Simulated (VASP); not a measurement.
ZrH2: single point with PBE

The system is ZrH2.

```
CELL_PARAMETERS angstrom
-1.75300 1.75300 2.22750
1.75300 -1.75300 2.22750
1.75300 1.75300 -2.22750
ATOMIC_POSITIONS crystal
Zr 0.00000 0.00000 0.00000
H 0.25000 0.75000 0.50000
H 0.75000 0.25000 0.50000
```

- Program: VASP 6.6.1
- Task: single point
- Functional: PBE
- Potentials or basis: VASP PAW PBE potentials, release 64 (Zr_sv, H)
- Cutoff: 520 eV
- k mesh: 11 × 11 × 11
- Occupations: fermi-dirac, width 0.05 eV
- Spin: no spin polarisation

* Pressure: 1.3 GPa
* Band gap on the k mesh: none (metal or under the smearing width)

Stress tensor (GPa, compression positive):
```
1.49 0.00 0.00
0.00 1.49 0.00
0.00 0.00 0.83
```

Levels at points of the mesh, in eV from the Fermi level:
| k point | band 3 | band 4 | band 5 | band 6 | band 7 | band 8 | band 9 | band 10 | band 11 | band 12 |
| --- | --- | --- | --- | --- | --- | --- | --- | --- | --- | --- |
| (0.00, 0.00, 0.00) | -27.01 | -26.97 | -9.73 | -1.31 | -0.48 | -0.48 | 0.21 | 1.62 | 2.70 | 11.14 |

Wall time 51 s on 1 thread of Intel(R) Xeon(R) Platinum 8488C (Sapphire Rapids), with other jobs on the host, peak memory 0.18 GiB.
